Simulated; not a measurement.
**BaHg: strain energy, fitted**

BaHg, Pm-3m, a = 4.165 Å. The structure is a Materials Project entry; whether it is the stable form wasn't checked. The program: r2SCAN, PAW, 500 eV, Γ-centred 10×10×10 mesh on 2 atoms, Gaussian smearing 0.10 eV; no spin polarisation. Series: biaxial strain in the a-b plane, c and atoms relaxed; x is the strain in per cent. y is the free energy over the unstrained cell, V0 = 36.130 Å³/atom.

| x (%) | y (meV/atom) |
| --- | --- |
| -6.0 | ? |
| -4.0 | 18.53 |
| -2.0 | 4.65 |
| 0.0 | 0.00 |
| 2.0 | 4.59 |
| 4.0 | 17.93 |
| 6.0 | 39.20 |

Problem. Fit y = c2 x² + c3 x³ to the other rows, turn c2 into a modulus, and predict the missing energy.

Solution. Least squares on the rows shown. y = 1.1341 x² − 0.0071023 x³. In eV per unit strain² c2 is 11.34; M is the biaxial modulus (E = M V0 ε²): 11.34 × 160.2 / (36.130) = 50 GPa. At x = -6.0 the fit asked for gives 42.36 meV/atom. The run gave 41.23 meV/atom, so the fit is 1.13 meV/atom too high, 2.7 % of the span of the series, against an rms of 0.13 meV/atom on the fitted rows. The row lies outside the fitted range. With a term in x⁴ added, a fit to the same known rows predicts 41.21 meV/atom, so most of the miss is curvature that the known rows already hold.

Spin–orbit coupling is left out, which can shift energies with elements as heavy as these.

Wall-clock times with 2 atoms in the input, where recorded: r2SCAN single point, 12 s; r2SCAN cell relaxation (6 runs), 99 s to 2.9 min each. They ran on one thread (processor not recorded). Each time covers all that its run computed. The program was a development build.
